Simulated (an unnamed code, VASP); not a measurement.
Given: the input of a run of the unnamed code on ZrO2.

Contents of input.yaml:

```yaml
crystal:
  lattice:
    - [-2.0076021864, 2.0076021864, 5.3458867283]
    - [2.0076021864, -2.0076021864, 5.3458867283]
    - [2.0076021864, 2.0076021864, -5.3458867283]
  atoms:
    - { symbol: Zr, position: [0.75, 0.25, 0.5] }
    - { symbol: Zr, position: [0.0, 0.0, 0.0] }
    - { symbol: O, position: [0.54839247, 0.04839247, 0.5] }
    - { symbol: O, position: [0.95160753, 0.45160753, 0.5] }
    - { symbol: O, position: [0.20160753, 0.20160753, 0.0] }
    - { symbol: O, position: [0.79839247, 0.79839247, 0.0] }
hamiltonian:
  xc: pbe
  pseudopotentials: { kind: paw }
kpoints:
  mp_grid: { grid: [9, 9, 9] }
scf:
  occupations: { method: fermi_dirac, width: 0.05 }
output:
  forces: true
  stress: true
  eigenvalues: true
```

Potentials or basis: unnamed-code PAW.

Run with:

```console
$ dft run input.yaml --threads 2 --pin off --max-ram 5120MiB --backend cpu --events-out ev --progress --plain --runs-dir out
```

Question: Translate it to VASP 6.6.1. Potentials there: VASP PAW PBE potentials, release 64 (Zr_sv, O).

Answer: As run (the cutoff follows the program's own potentials):

File INCAR:

```
SYSTEM = ZrO2
ALGO = Normal
EDIFF = 1E-7
ENCUT = 520
GGA = PE
ISIF = 2
ISMEAR = -1
LASPH = .TRUE.
LCHARG = .TRUE.
LELF = .TRUE.
LREAL = .FALSE.
LVHAR = .TRUE.
LWAVE = .FALSE.
NBANDS = 33
NELM = 80
PREC = Accurate
SIGMA = 0.05
```

KPOINTS

```
k-points
0
G
  9 9 9
  0 0 0
```

Contents of POSCAR:

```
ZrO2
1.0
   -2.0076021864      2.0076021864      5.3458867283
    2.0076021864     -2.0076021864      5.3458867283
    2.0076021864      2.0076021864     -5.3458867283
Zr O
2 4
Direct
    0.7500000000      0.2500000000      0.5000000000
    0.0000000000      0.0000000000      0.0000000000
    0.5483924700      0.0483924700      0.5000000000
    0.9516075300      0.4516075300      0.5000000000
    0.2016075300      0.2016075300      0.0000000000
    0.7983924700      0.7983924700      0.0000000000
```

Potentials or basis: VASP PAW PBE potentials, release 64 (Zr_sv, O).

Run with:

```sh
$ cat potpaw_PBE.64/Zr_sv/POTCAR potpaw_PBE.64/O/POTCAR > POTCAR
$ mpirun -np 1 vasp_std > vasp.out
```

Both were run:

|  | VASP | unnamed code | unnamed code less VASP |
| --- | --- | --- | --- |
| gap on the k mesh at the Fermi level (eV) | 3.94 | 3.94 | +0.007 |
| least direct gap on the mesh (eV) | 4.15 | 4.16 | +0.005 |
| pressure (GPa) | 2.8 | 2.6 | -0.27 |
| largest component of the traceless stress (GPa) | 0.08 | 0.03 | -0.046 |
| rms of the force components (eV/Å) | 0.010 | 0.008 | -0.0014 |

Atom by atom the forces differ by 0.001 eV/Å (rms over components). With one functional, cell and mesh, what is left measures potentials, basis and numerics.

Caveats: an odd mesh through Γ misses points on the zone boundary, where band edges often lie (VASP); odd divisions of the mesh miss points on the zone boundary, where band edges often lie, so the gap on the mesh can be too wide (unnamed code); the pressure holds a Pulay correction of +0.6 GPa for the finite cutoff (unnamed code). Expect the measured gap to be larger: semilocal functionals such as PBE lack the derivative discontinuity.

Cost of the runs:

|  | unnamed code | VASP |
| --- | --- | --- |
| wall time | 6.3 s | not given |
| run on | 2 threads | 1 core |
| processor | Intel Xeon at 2.7 GHz | Intel Xeon Platinum 8488C (Sapphire Rapids) |
| launch command | `dft run input.yaml --threads 2 --pin off --max-ram 5120MiB --backend cpu --events-out ev --progress --plain --runs-dir out` | `mpirun -np 1 vasp_std > vasp.out` |

Each run was timed once on a shared host, so it is rough. A run may also have computed things that aren't shown. The unnamed code was a development build. These times show the scale of the cost.
